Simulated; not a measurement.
# CdTe: the cost of one run

Program: an electronic-structure code. Level of theory: DFT r2SCAN, scalar-relativistic, plane waves, PAW. These are calculated values, not measurements.

The COD entry's cell or inner coordinates are ideal or old and differ from later refinements, so a difference from it is no clean test against experiment.

1 further run of the same task is left out (set aside as unsound or not needed).

## (1) The system as given

Symmetry: F-43m, No. 216, cubic system. Conventional cell: a = 6.556 Å, b = 6.556 Å, c = 6.556 Å, α = 90.00°, β = 90.00°, γ = 90.00°. Around Cd (site symmetry -43m) lie 4 Te at 2.84 Å. Around Te (site symmetry -43m) lie 4 Cd at 2.84 Å.

As a file:

```xyz
4
Lattice="0.0000 -3.2779 -3.2779 0.0000 3.2779 -3.2779 6.5558 0.0000 0.0000" Properties=species:S:1:pos:R:3 pbc="T T T"
Cd    3.2779    0.0000   -3.2779
Cd    0.0000    0.0000    0.0000
Te    1.6389    1.6389   -1.6389
Te    4.9168   -1.6389   -1.6389
```

It is built from the cell relaxed beforehand with the same method (35.22 Å³/atom).

## (2) The reference: the undisturbed cell on the scan's mesh

input.yaml

```yaml
crystal:
  lattice:
    - [0.0, -3.2778966132, -3.2778966132]
    - [0.0, 3.2778966132, -3.2778966132]
    - [6.5557932264, 0.0, 0.0]
  atoms:
    - { symbol: Cd, position: [0.5, 0.5, 0.5] }
    - { symbol: Cd, position: [0.0, 0.0, 0.0] }
    - { symbol: Te, position: [0.0, 0.5, 0.25] }
    - { symbol: Te, position: [0.5, 0.0, 0.75] }
basis:
  ecutwfc: 500
kpoints:
  mp_grid: { grid: [6, 6, 4] }
hamiltonian:
  xc: r2scan
scf:
  occupations: { method: gaussian, width: 0.05 }
output:
  forces: true
  stress: true
  eigenvalues: true
  write_density: true
  write_potential: true
  elf: true
  volumetric_format: npy
```

Run with:

```
$ dft run input.yaml --threads 2 --pin off --max-ram 5120MiB --backend cpu --events-out ev --progress --plain --runs-dir out
```

**Question.** How long does this run take on 2 threads of Arm Neoverse V2, shared host, and how much memory does it need?

About 19 s, with a peak of 0.65 GiB.
